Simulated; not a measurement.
Pt (P6_3/mmc), an elastic constant from a strain scan

The calculation used an electronic-structure code, DFT PBEsol, scalar-relativistic, plane waves, PAW. Cutoff 420 eV, Γ-centred 24×24×14 k-points, Gaussian smearing of 0.15 eV. Spin–orbit coupling is left out, which can shift energies with elements as heavy as these. No spin polarisation. Energies are free energies at this smearing, counted from the undisturbed cell; pressure is positive in compression.

The starting cell (relaxed at this level; with this scan's settings it stands at 0.1 GPa; this form isn't the usual structure):

```xyz
2
Lattice="2.7252 0.0000 0.0000 -1.3626 2.3601 0.0000 0.0000 0.0000 4.7068" Properties=species:S:1:pos:R:3 pbc="T T T"
Pt    1.3626    0.7867    3.5301
Pt    0.0000    1.5734    1.1767
```

The cell is strained by ε times the Voigt pattern (1, -1, 0, 0, 0, 0) (xx, yy, zz, yz, xz, xy; engineering shear) with fractional coordinates fixed. The cell holds 2 atoms in V0 = 30.27 Å³. The stress column is τ = (1/V0) dE/dε, got from the stress tensor σ (compression positive) at each point as −det(1 + εP) σ : P(1 + εP)⁻¹, with P the pattern as a tensor.

| ε | ΔE (meV/atom) | τ (GPa) |
| --- | --- | --- |
| -0.0400 | 42.977 | -23.689 |
| -0.0300 | 23.665 | -17.248 |
| -0.0200 | 10.282 | -11.139 |
| -0.0100 | 2.508 | -5.378 |
| 0.0000 | 0.000 | 0.000 |
| 0.0100 | 2.366 | 4.926 |
| 0.0200 | 9.133 | 9.299 |
| 0.0300 | 19.738 | 13.043 |
| 0.0400 | ? | ? |

Task: Which combination of elastic constants does this scan measure, and how large is it?

Result: For small ε, τ = τ0 + Kε with K = pᵀCp, which for this pattern is C11 + C22 − 2 C12 in the Cartesian frame shown. The parabola through τ at ε = -0.0100, 0 and 0.0100 has slope K = 515 GPa at zero. The energies per cell, E = NΔE, of the same two points give K = 2[E(ε₊)/ε₊ − E(ε₋)/ε₋]/[(ε₊ − ε₋)V0] = 516 GPa, in agreement. These are clamped-ion values.

Task: Predict the withheld row at ε = 0.0400 from the harmonic law, and compare.

Result: ΔE = V0(τ0 ε + Kε²/2)/N = 38.937 meV/atom and τ = 20.61 GPa. The calculation gives 33.577 meV/atom and 16.15 GPa: the energy lies 14 % below the harmonic value.

Forces appear on the atoms along this scan, and letting them relax would lower the energy and soften the response. In a metal these slopes depend on the k mesh and the smearing.

Cost: 9 runs of about 8.3 core-minutes in all, on Arm Neoverse N1 (shared hosts).